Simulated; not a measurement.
# GaN (gallium nitride), Ga35C3N34 defect cell: relaxing cell and atoms, relaxing the atoms and phonons

The task, for GaN (gallium nitride), Ga35C3N34 defect cell: 3 runs in a chain (relaxing cell and atoms, relaxing the atoms and phonons).

Program: an electronic-structure code. Level of theory: DFT PBE, scalar-relativistic, plane waves, PAW. These are calculated values, not measurements.

**The experiment to reproduce.**

Reference works give room-temperature lattice constants of a = 3.189 Å and c = 5.185 Å [3] and a density of 6.1 g/cm³ [7]. Electron microscopy and diffraction on an epitaxial film on AlN-buffered sapphire gave spacings of 2.59 Å for (0002) and 2.76 Å for (10-10) [14], which match these constants to the precision quoted. The compiled linear expansion coefficients, probably means over a range above room temperature, are 3.17 × 10⁻⁶ /K along c and 5.59 × 10⁻⁶ /K along a [10]; the latter is high against the usual value of roughly 4 × 10⁻⁶ /K. A compiled Poisson's ratio of 0.378 for <0001>, from X-ray measurements of the relative changes of a and c [11], is unusual: the commonly accepted elastic constants give about 0.2 for uniaxial stress along c, and a strain ratio of about 0.5 for biaxial stress in the basal plane. Compiled Raman frequencies at room temperature are 145 (E2 low), 533 (A1 TO), 560 (E1 TO), 567 (E2 high) and 735 cm⁻¹ (A1 LO) [4]; an LO phonon energy of 91.2 meV [10] corresponds to the last of these. The molar specific heat is listed as 38 J/(mol K) at room temperature [5]. Calorimetry on solution-grown single crystals, n-type through oxygen donors, gave a Debye temperature of 863 ± 3 K from a fit between 300 and 1400 K, taken as independent of temperature and with a linear term for thermal expansion [6]. The compiled static dielectric constant is 9.5 perpendicular and 10.4 parallel to c [1], and the high-frequency constant is 5.35 [9].

The compiled band gap is 3.4 eV at 300 K and 3.5 eV at 0 K, and rises with pressure by 4.2 × 10⁻⁶ eV/bar [2]. Even the 0 K gap is lowered by zero-point motion, so a static-lattice gap should be larger. The A, B and C exciton transitions are listed at 3.4751 ± 0.0005, 3.4815 ± 0.001 and 3.493 ± 0.005 eV [4]. The corresponding exciton energies of 20 and 18.5 meV (A and B, photoreflectance) and 22.4 meV (C, photoluminescence) [4] are evidently binding energies; that of A is below the roughly 25 meV now usually accepted. Cyclotron resonance at 6 K gave an electron polaron mass of 0.22 m0 [4], which exceeds the bare band mass. An acoustic deformation potential of 8.54 eV for conduction electrons was deduced, without screening, from low-temperature mobilities of a two-dimensional electron gas [15]. In photoemission from a thick film on c-plane sapphire, Ga 3d and N 1s lie 17.67 and 394.96 eV below the valence-band maximum [8]. An A-plane film on R-plane sapphire, with the band edge extrapolated linearly to 2.06 ± 0.03 eV and Ga 3d at 19.70 eV [13], gives a Ga 3d separation in close agreement. For an unintentionally doped n-type epilayer on sapphire, a photoluminescence activation energy of 0.51 eV was interpreted as the capture barrier for DX-centre formation, with oxygen proposed as the donor [12]. That assignment is doubtful, since oxygen in GaN is known as a shallow donor at ambient pressure.

Sources

[1] a printed reference work, on semiconductor material properties and physical constants tables
[2] a printed reference work, on semiconductor band gaps and basic material parameters
[3] a printed reference work, on crystal structure and properties of common semiconductors
[4] a printed reference work, on lattice and electronic properties of gallium compounds
[5] a printed reference work, on thermal properties of wide bandgap nitride semiconductors
[6] "Heat capacity of $\alpha$-GaN: Isotope Effects" (2005, arXiv:cond-mat/0503522)
[7] a printed reference work, on crystal structures of III-V compound semiconductors
[8] "Valence band offset of β-Ga2O3/wurtzite GaN heterostructure measured by X-ray photoelectron spectroscopy" (2012, doi:10.1186/1556-276X-7-562)
[9] a printed reference work, on basic parameters of gallium nitride semiconductor
[10] a printed reference work, on material properties of III-nitride semiconductors and SiC
[11] a printed reference work, on physical properties of gallium and aluminum nitride
[12] "Metastability from Photoluminescence of n-type GaN" (2004, arXiv:cond-mat/0411224)
[13] "Band offsets of non-polar A-plane GaN/AlN and AlN/GaN heterostructures measured by X-ray photoemission spectroscopy" (2014, doi:10.1186/1556-276X-9-470)
[14] "Study of Edge and Screw Dislocation Density in GaN/Al2O3 Heterostructure" (2019, doi:10.3390/ma12244205)
[15] a printed reference work, on electron transport and Hall analysis of GaN

The values used for the comparison:

“Vacancy defect in bulk and at (10\overline10) surface of GaN: A combined first-principles theoretical and experimental analysis”, 2017, arxiv:1710.05670 quotes, for a bulk crystal of GaN: lattice constant a 3.189 Å; lattice constant c 5.186 Å.

How close the calculation comes is told below.

**1. The structure to begin with**

The structure is hexagonal, space group P6_3mc (No. 186). Conventional cell: a = 3.190 Å, b = 3.190 Å, c = 5.189 Å, α = 90.00°, β = 90.00°, γ = 120.00°. Ga (site symmetry 3m) has 4 N at 1.95 to 1.96 Å as nearest neighbours. Around N (site symmetry 3m) lie 4 Ga at 1.95 to 1.96 Å.

Structure file:

```cif
data_structure
_symmetry_space_group_name_H-M 'P 1'
_symmetry_Int_Tables_number 1
_cell_length_a 3.1900
_cell_length_b 3.1900
_cell_length_c 5.1890
_cell_angle_alpha 90.000
_cell_angle_beta 90.000
_cell_angle_gamma 120.000
_cell_volume 45.73
loop_
_atom_site_label
_atom_site_type_symbol
_atom_site_fract_x
_atom_site_fract_y
_atom_site_fract_z
_atom_site_occupancy
Ga1 Ga 0.33333 0.66667 0.00000 1
Ga2 Ga 0.66667 0.33333 0.50000 1
N1 N 0.33333 0.66667 0.37680 1
N2 N 0.66667 0.33333 0.87680 1
```

**2. Relaxing cell and atoms: GaN (gallium nitride), no spin**

The input, input.yaml:

```yaml
crystal:
  lattice:
    - [3.19, 0.0, 0.0]
    - [-1.595, 2.7626210381, 0.0]
    - [0.0, 0.0, 5.189]
  atoms:
    - { symbol: Ga, position: [0.3333333333, 0.6666666667, 0.0] }
    - { symbol: Ga, position: [0.6666666667, 0.3333333333, 0.5] }
    - { symbol: "N", position: [0.3333333333, 0.6666666667, 0.3768] }
    - { symbol: "N", position: [0.6666666667, 0.3333333333, 0.8768] }
scf:
  occupations: { method: fixed }
output:
  forces: true
  stress: true
  eigenvalues: true
  write_density: true
  write_potential: true
  elf: true
  volumetric_format: npy
hamiltonian:
  xc: pbe
kpoints:
  mp_grid: { grid: [8, 8, 5] }
basis:
  ecutwfc: 480
relax:
  f_tol: 0.002
  max_steps: 60
  cell: { stress_tol: 0.05 }
```

Launch:

```bash
> dft run input.yaml --threads 8 --pin off --max-ram 20480MiB --backend cpu --events-out ev --progress --plain --runs-dir out
```

The program printed:

```text
Warning: RAYON_NUM_THREADS=8 ignored (pool sized by the plan → 8); use --threads N
Engine: dft, x86_64-unknown-linux-gnu
Pseudopotentials: kind: paw
Pseudopotential: Ga, paw, valence charge 13, recommended cutoff 420 eV (normal), Ga.paw
Pseudopotential: N, paw, valence charge 5, recommended cutoff 420 eV (normal), N.paw
Functional definition: PBE
  parameter kappa = 0.804
  parameter beta = 0.06672455060314922
  exchange = pbe_x(kappa = kappa, mu = beta*pi^2/3)
  correlation = pbe_c(beta = beta)
Crystal: 4 atoms, lattice volume = 45.729 Å³
Basis set: ecut = 480 eV, 1099 PW (Γ), exchange–correlation on 48×48×80 points (8 copies of the dense FFT grid, shifted against one another)
Bands: 22, of which v1, the nominal top of the filled ones, is band 18 counted from 1 (17 counted from 0)
Symmetry: 12 space group operations
Space group: P63mc (ITA 186), of the structure as read, at distance tolerance 3.6e-5 Å
k-points: 30 of 320 (time reversal used)
Non-local potential: Ga, projectors of the file, l = 0: 2, l = 1: 2, l = 2: 3, l = 3: 1
Non-local potential: N, projectors of the file, l = 0: 2, l = 1: 2, l = 2: 1
PAW form: soft (Blöchl's): semilocal exchange-correlation on the pseudo side does not see the compensation charge
PAW one-centre angular grid: Ga, 590 points (default); XC on 64 Gauss nodes
PAW one-centre angular grid: N, 110 points (default); XC on 64 Gauss nodes
Initial density: superposition of atomic densities (neutral atoms: chi_scale 0, normalization atom), corrected by the library's trained network
Initial wavefunctions: pseudopotential atomic-orbital guess
Functional: x = pbe(κ = 0.804, μ = 0.2195149727645171), c = pbe(β = 0.06672455060314922)
SCF iter   1: F=—  HF=-8335.828677 eV  |F-HF|=—  |Δ(HF+E_count)|=         —  Δρ=1.00e-3  dr2=1.82e-4  ethr=1.77e-3  ⟨swp⟩=4.4  Hψ=2356  notcnv=0  defer=28
preconditioner: auto → Resta (q_TF=auto, 2.622 Å⁻¹)  ε∞=5.0  [insulator: Δε(μ)=1.896 eV  Ē_g=16.574 eV  n_scr=22 (ndim 8)  ℏωp=32.9 eV  f_vac=0.008  ε∞_Penn≈5.0]
SCF iter   2: F=—  HF=-8335.829279 eV  |F-HF|=—  |Δ(HF+E_count)|=   6.02e-4  Δρ=5.32e-4  dr2=4.85e-5  ethr=5.07e-7  ⟨swp⟩=2.2  Hψ=1508  notcnv=0  defer=60
SCF iter   3: F=—  HF=-8335.829428 eV  |F-HF|=—  |Δ(HF+E_count)|=   1.49e-4  Δρ=1.19e-4  dr2=3.41e-6  ethr=1.35e-7  ⟨swp⟩=2.2  Hψ=1162  notcnv=0  defer=47
SCF iter   4: F=—  HF=-8335.829432 eV  |F-HF|=—  |Δ(HF+E_count)|=   3.96e-6  Δρ=5.14e-5  dr2=1.00e-6  ethr=9.47e-9  ⟨swp⟩=2.0  Hψ=1200  notcnv=0  defer=57
SCF iter   5: F=—  HF=-8335.829432 eV  |F-HF|=—  |Δ(HF+E_count)|=   3.81e-8  Δρ=2.71e-5  dr2=2.11e-7  ethr=2.79e-9  ⟨swp⟩=2.0  Hψ=1187  notcnv=0  defer=58
SCF iter   6: F=-8335.829432 eV  HF=-8335.829432 eV  |F-HF|=1.59e-8  |Δ(HF+E_count)|=   3.04e-7  Δρ=1.06e-5  dr2=3.74e-8  ethr=2.78e-10  ⟨swp⟩=9.9  Hψ=4888  notcnv=0
SCF 1 converged in 6 iterations: F = -8335.829432 eV  dr2 = 3.74e-8
relax step   1: F+E_penalty+E_count = -8335.82943221 eV  Δ(F+E_penalty+E_count) = +0.000e0 eV  max|allowed force component| = 6.361e-3 eV/Å  Δτ_max = 0.0000 Å  P = +5.133 GPa  Ω = 45.729 Å³  (6 SCF iters, dr2 threshold 1.00e-7 eV, accepted)
Crystal: 4 atoms, lattice volume = 46.483 Å³
Initial density: handed on by an earlier stage of this run
Initial wavefunctions: those handed on with the density
iter 1 solved again at ethr=1.44e-5 eV; its pass at ethr=3.10e-3 eV (dr2=5.19e-3 eV) is discarded
SCF iter   1: F=—  HF=-8335.847272 eV  |F-HF|=—  |Δ(HF+E_count)|=         —  Δρ=3.15e-3  dr2=5.20e-3  ethr=1.44e-5  ⟨swp⟩=1.0  Hψ=3058  notcnv=0  defer=53
preconditioner: auto → Resta (q_TF=auto, 2.615 Å⁻¹)  ε∞=4.9  [insulator: Δε(μ)=1.767 eV  Ē_g=16.463 eV  n_scr=22 (ndim 8)  ℏωp=32.7 eV  f_vac=0.012  ε∞_Penn≈4.9]
SCF iter   2: F=—  HF=-8335.845905 eV  |F-HF|=—  |Δ(HF+E_count)|=   1.37e-3  Δρ=6.85e-4  dr2=2.28e-4  ethr=1.44e-5  ⟨swp⟩=2.0  Hψ=892  notcnv=0  defer=59
SCF iter   3: F=—  HF=-8335.845935 eV  |F-HF|=—  |Δ(HF+E_count)|=   3.02e-5  Δρ=4.13e-4  dr2=6.93e-5  ethr=6.32e-7  ⟨swp⟩=1.8  Hψ=1070  notcnv=0  defer=18
SCF iter   4: F=—  HF=-8335.845962 eV  |F-HF|=—  |Δ(HF+E_count)|=   2.69e-5  Δρ=1.05e-4  dr2=4.45e-6  ethr=1.92e-7  ⟨swp⟩=3.0  Hψ=1332  notcnv=0  defer=57
SCF iter   5: F=—  HF=-8335.845960 eV  |F-HF|=—  |Δ(HF+E_count)|=   2.69e-6  Δρ=5.11e-5  dr2=7.35e-7  ethr=1.24e-8  ⟨swp⟩=2.0  Hψ=1196  notcnv=0  defer=57
SCF iter   6: F=-8335.845961 eV  HF=-8335.845961 eV  |F-HF|=2.94e-8  |Δ(HF+E_count)|=   1.19e-6  Δρ=9.88e-6  dr2=4.20e-8  ethr=1.11e-9  ⟨swp⟩=10.4  Hψ=5044  notcnv=0
SCF 2 converged in 6 iterations: F = -8335.845961 eV  dr2 = 4.20e-8
relax step   2: F+E_penalty+E_count = -8335.84596074 eV  Δ(F+E_penalty+E_count) = -1.653e-2 eV  max|allowed force component| = 8.737e-3 eV/Å  Δτ_max = 0.0008 Å  P = +2.045 GPa  Ω = 46.483 Å³  energy of the carried Pulay correction = -2.999e-4 eV  (6 SCF iters, dr2 threshold 4.00e-7 eV, accepted)
Crystal: 4 atoms, lattice volume = 46.997 Å³
iter 1 solved again at ethr=6.17e-6 eV; its pass at ethr=3.10e-3 eV (dr2=2.22e-3 eV) is discarded
SCF iter   1: F=—  HF=-8335.849710 eV  |F-HF|=—  |Δ(HF+E_count)|=         —  Δρ=2.05e-3  dr2=2.24e-3  ethr=6.17e-6  ⟨swp⟩=2.0  Hψ=2871  notcnv=0  defer=58
preconditioner: auto → Resta (q_TF=auto, 2.610 Å⁻¹)  ε∞=4.9  [insulator: Δε(μ)=1.703 eV  Ē_g=16.388 eV  n_scr=22 (ndim 8)  ℏωp=32.5 eV  f_vac=0.012  ε∞_Penn≈4.9]
SCF iter   2: F=—  HF=-8335.849123 eV  |F-HF|=—  |Δ(HF+E_count)|=   5.87e-4  Δρ=4.48e-4  dr2=1.01e-4  ethr=6.17e-6  ⟨swp⟩=2.0  Hψ=893  notcnv=0  defer=59
SCF iter   3: F=—  HF=-8335.849143 eV  |F-HF|=—  |Δ(HF+E_count)|=   2.02e-5  Δρ=2.76e-4  dr2=3.07e-5  ethr=2.79e-7  ⟨swp⟩=2.1  Hψ=1046  notcnv=0  defer=2
SCF iter   4: F=—  HF=-8335.849157 eV  |F-HF|=—  |Δ(HF+E_count)|=   1.32e-5  Δρ=7.53e-5  dr2=2.16e-6  ethr=8.52e-8  ⟨swp⟩=2.0  Hψ=1073  notcnv=0  defer=28
SCF iter   5: F=-8335.849156 eV  HF=-8335.849155 eV  |F-HF|=4.55e-7  |Δ(HF+E_count)|=   1.61e-6  Δρ=3.71e-5  dr2=3.73e-7  ethr=1.11e-9  ⟨swp⟩=11.0  Hψ=6176  notcnv=0
SCF 3 converged in 5 iterations: F = -8335.849156 eV  dr2 = 3.73e-7
relax step   3: F+E_penalty+E_count = -8335.84915557 eV  Δ(F+E_penalty+E_count) = -3.195e-3 eV  max|allowed force component| = 6.698e-3 eV/Å  Δτ_max = 0.0004 Å  P = +0.086 GPa  Ω = 46.997 Å³  energy of the carried Pulay correction = -5.019e-4 eV  (5 SCF iters, dr2 threshold 4.00e-7 eV, accepted)
[... 7 lines left out ...]
relax step   4: F+E_penalty+E_count = -8335.84915892 eV  Δ(F+E_penalty+E_count) = -3.347e-6 eV  max|allowed force component| = 4.956e-3 eV/Å  Δτ_max = 0.0005 Å  P = +0.073 GPa  Ω = 47.001 Å³  energy of the carried Pulay correction = -5.034e-4 eV  (3 SCF iters, dr2 threshold 8.02e-8 eV, accepted)
[... 8 lines left out ...]
relax step   5: F+E_penalty+E_count = -8335.84915890 eV  Δ(F+E_penalty+E_count) = +1.518e-8 eV  max|allowed force component| = 2.850e-4 eV/Å  Δτ_max = 0.0004 Å  P = +0.000 GPa  Ω = 47.020 Å³  energy of the carried Pulay correction = -5.110e-4 eV  (4 SCF iters, dr2 threshold 2.04e-8 eV, accepted)
Initial wavefunctions: pseudopotential atomic-orbital guess (no wavefunctions were taken with the density)
iter 1 solved again at ethr=3.28e-8 eV; its pass at ethr=3.10e-3 eV (dr2=1.18e-5 eV) is discarded
SCF iter   1: F=—  HF=-8335.849370 eV  |F-HF|=—  |Δ(HF+E_count)|=         —  Δρ=2.58e-4  dr2=8.45e-7  ethr=3.28e-8  ⟨swp⟩=3.1  Hψ=4270  notcnv=0  defer=60
preconditioner: auto → Resta (q_TF=auto, 2.610 Å⁻¹)  ε∞=4.9  [insulator: Δε(μ)=1.714 eV  Ē_g=16.386 eV  n_scr=22 (ndim 8)  ℏωp=32.5 eV  f_vac=0.011  ε∞_Penn≈4.9]
SCF iter   2: F=—  HF=-8335.849676 eV  |F-HF|=—  |Δ(HF+E_count)|=   3.05e-4  Δρ=1.34e-4  dr2=4.36e-7  ethr=2.35e-9  ⟨swp⟩=2.0  Hψ=1134  notcnv=0  defer=3
SCF iter   3: F=—  HF=-8335.849768 eV  |F-HF|=—  |Δ(HF+E_count)|=   9.25e-5  Δρ=2.94e-5  dr2=1.93e-8  ethr=1.21e-9  ⟨swp⟩=2.0  Hψ=1064  notcnv=0  defer=3
SCF iter   4: F=—  HF=-8335.849773 eV  |F-HF|=—  |Δ(HF+E_count)|=   4.59e-6  Δρ=4.69e-6  dr2=1.12e-9  ethr=5.37e-11  ⟨swp⟩=2.0  Hψ=1200  notcnv=0  defer=3
SCF iter   5: F=—  HF=-8335.849773 eV  |F-HF|=—  |Δ(HF+E_count)|=   1.10e-7  Δρ=1.16e-6  dr2=5.19e-10  ethr=3.11e-12  ⟨swp⟩=2.0  Hψ=1200  notcnv=0  defer=3
SCF iter   6: F=—  HF=-8335.849773 eV  |F-HF|=—  |Δ(HF+E_count)|=   1.24e-9  Δρ=7.59e-7  dr2=7.54e-11  ethr=1.44e-12  ⟨swp⟩=2.0  Hψ=843  notcnv=0  defer=3
SCF iter   7: F=-8335.849773 eV  HF=-8335.849773 eV  |F-HF|=2.36e-11  |Δ(HF+E_count)|=   2.71e-9  Δρ=1.04e-7  dr2=4.83e-12  ethr=1.00e-12  ⟨swp⟩=7.0  Hψ=3534  notcnv=0
SCF 6 converged in 7 iterations: F = -8335.849773 eV  dr2 = 4.83e-12
relax step   6: F+E_penalty+E_count = -8335.84977288 eV  Δ(F+E_penalty+E_count) = -6.140e-4 eV  max|allowed force component| = 2.601e-4 eV/Å  Δτ_max = 0.0000 Å  P = +0.023 GPa  Ω = 47.020 Å³  stress off target by 3.57e-2 GPa  SCF on the basis re-selected at this cell (its energy is not comparable with the rows above)  (7 SCF iters)
basis re-selected at this cell: Δ(F+E_penalty+E_count) = -6.140e-4 eV, ΔP = +0.023 GPa vs the last step (what re-selecting the basis moved, of the pressure what is left beyond the Pulay correction that the steps carried, after the strain that the cell walked since its last selection, with what the two solves' SCF thresholds leave and, on support functions, any second-order correction that the steps lacked; it is no measure of the basis error at this ecutwfc). This SCF's stress stands 3.57e-2 GPa from its target on what of the cell is left free (relax.cell.stress_tol is 5.00e-2 GPa) and its largest allowed force component is 2.60e-4 eV/Å (relax.f_tol is 2.00e-3 eV/Å): within both
SCF converged after 7 iterations
Free energy (F): -8335.849773 eV
Harris-Foulkes:  -8335.849773 eV  (|F-HF|=2.36e-11)
Internal energy: -8335.849773 eV  (E = F + TS)
E sigma→0 (E₀):  -8335.849773 eV
Fermi energy:    9.264536 eV
--- Per-component energies (eV) ---
  E_band       = -24.040949
  E_kinetic    = 491.894513
  E_local      = -3949.658241  (includes V_loc(G=0)·N_el)
  E_nonlocal   = 949.417325
  E_hartree    = 1813.880233
  E_xc         = -256.726667
  E_vxc        = -267.125729  (∫ρ·V_xc dr)
  E_paw        = -4241.461321  (= ΣΔE_a)
  E_vpaw       = -876.329254  (= ΣTr[D̂ρ^β])
  E_aug_tail   = -0.000109  (compensation charges beyond the density's cutoff)
  E_ewald      = -3143.195506
  E_smearing   = -0.000000  (= −TS)
  E_closure    = 0.000000  (closes the sum)
  Σ components = -8335.849773   (vs F -8335.849773, Δ=0.00e0)
--- Forces (eV/Å), atoms counted from 1 ---
  atom   1  Ga    -0.00000000    -0.00000000    -0.00026022
  atom   2  Ga     0.00000000     0.00000000    -0.00026022
  atom   3  N      0.00000000    -0.00000000     0.00026007
  atom   4  N     -0.00000000     0.00000000     0.00026007
  max |Σ_I F_I| component: 3.04e-7 eV/Å
--- Stress (GPa, compression-positive) ---
        0.035716       0.000000       0.000000
       -0.000000       0.035716       0.000000
        0.000000       0.000000      -0.002233
  P = ⅓ Tr σ = 0.0231 GPa (0.231 kbar)
--- Band table (eV; the first three rows and the last of 30) ---
  k-point 0: bands = ["-6.4701", "-5.6689", "-4.2028", "-4.1888", "-4.1888", "-4.1335", "-4.1335", "-3.9603", "-3.9603", "-3.8710", "-3.8710", "-2.6151", "2.4021", "8.2693", "8.2693", "9.2276", "9.2645", "9.2645", "10.9779", "13.3352", "18.2856", "19.0027"]
  k-point 1: bands = ["-6.3632", "-5.7046", "-4.1868", "-4.1868", "-4.1657", "-4.1418", "-4.1418", "-3.9487", "-3.9487", "-3.8767", "-3.8767", "-2.9721", "3.0636", "8.1362", "8.3600", "8.3600", "9.1652", "9.1652", "11.8917", "13.4096", "18.0216", "18.9553"]
  k-point 2: bands = ["-6.1010", "-5.8420", "-4.1779", "-4.1779", "-4.1605", "-4.1605", "-4.0018", "-3.9219", "-3.9219", "-3.8946", "-3.8946", "-3.5917", "4.5817", "6.3825", "8.6017", "8.6017", "8.9093", "8.9093", "12.9969", "13.4652", "17.5906", "17.8298"]
  k-point 29: bands = ["-5.5372", "-5.5214", "-4.1041", "-4.0825", "-4.0768", "-4.0264", "-3.9490", "-3.9388", "-3.9107", "-3.9075", "-2.2868", "-2.1875", "3.1431", "3.3097", "5.1705", "5.8628", "7.5363", "7.8334", "14.9948", "15.5521", "16.5378", "17.0177"]
--- Relaxed structure (5 steps of the walk, 5 accepted, 1 SCFs on fresh bases) ---
  F+E_penalty+E_count = -8335.84977288 eV   max|allowed force component| = 2.601e-4 eV/Å   (the final SCF, on the basis selected at the relaxed cell)
  cell:  # Å, volume = 47.0203 Å³
    - [3.218001574098911, -1.832573221425196e-33, 3.398028832995904e-18]
    - [-1.6090007870494556, 2.786871112587969, -1.6990144164979525e-18]
    - [5.52738922079233e-18, -7.443271558285038e-34, 5.24302395016052]
  atoms:
    - { symbol: Ga, position: [0.33333333333333337, 0.6666666666666667, 4.567299074222932e-5] }
    - { symbol: Ga, position: [0.6666666666666667, 0.33333333333333337, 0.5000456729907423] }
    - { symbol: N, position: [0.33333333333333337, 0.6666666666666667, 0.3767543270092578] }
    - { symbol: N, position: [0.6666666666666667, 0.33333333333333337, 0.8767543270092579] }
```

Run time: 4.6 s. Hardware: 8 threads of Intel Xeon Platinum 8259CL at 2.50GHz (Skylake/Cascade Lake), shared host; peak memory 0.52 GiB.

Step by step:

```csv
step,energy from step 1 (eV/cell),largest force component (eV/Å),pressure (GPa),volume (Å³)
1,0.0000,0.0064,5.13,45.73
2,-0.0165,0.0087,2.05,46.48
3,-0.0197,0.0067,0.09,47.00
4,-0.0197,0.0050,0.07,47.00
5,-0.0197,0.0003,0.00,47.02
6,-0.0203,0.0003,0.02,47.02
```

Step 1 is the start. Step 6 repeats the geometry before it on a plane-wave basis chosen anew for that cell, so its energy need not be comparable with the rows above.

|  | before | after | change |
| --- | --- | --- | --- |
| a (Å) | 3.190 | 3.218 | +0.9 % |
| b (Å) | 3.190 | 3.218 | +0.9 % |
| c (Å) | 5.189 | 5.243 | +1.0 % |
| volume (Å³/atom) | 11.43 | 11.76 | +2.8 % |
| shortest distance (Å) | 1.950 | 1.967 | +0.9 % |
| space group (0.01 Å) | P6_3mc | P6_3mc | same |

The run keeps the 12 symmetry operations of the start, so it could not have lowered the symmetry.

Density in a lattice plane of the grid's cell (edges 3.22 and 5.24 Å, at 0.333 of the third edge), which holds Ga and N.

Ten even steps from '0' (0.06 e/Å³) to '9' (40.14 e/Å³):
```
00000000000000
00000000000000
00000000000000
00000000000000
00000000000000
00000000000000
00000000000000
00000000000000
00000000254100
00000000498200
00000000254100
00000000000000
00000000000000
00000000000000
00000000000000
00000000000000
00000000000000
00000000000000
00000000000000
00000000000000
```
Columns run along the first of these edges and rows up along the second, over one cell in 14 and 20 even steps from the bottom left corner. Atoms in the plane (fractional): Ga at (0.67, 0.50), N at (0.67, 0.88).

ELF in the same plane.

Ten even steps from '0' (0.02) to '9' (0.84):
```
42222589867997
52123699512798
52113698512798
42112589877997
31001468999986
10000245666653
10000122222222
11111122101122
22332221000012
24554221010012
46775321000012
57776422111123
56776532222223
46665432111123
34444211000012
12322100000001
11111100000000
11111122333321
22222246777653
32222368999985
```
Columns run along the first of these edges and rows up along the second, over one cell in 14 and 20 even steps from the bottom left corner. Atoms in the plane (fractional): Ga at (0.67, 0.50), N at (0.67, 0.88).

Both are smooth fields of the valence electrons: close to the nuclei they are not physical.

Maxima of ELF outside the ion cores: 0.86 on the N–Ga line, 0.7 Å from N; 0.85 in the shell around N, 0.6 Å from N.

(Continued in part 2 of 2.)
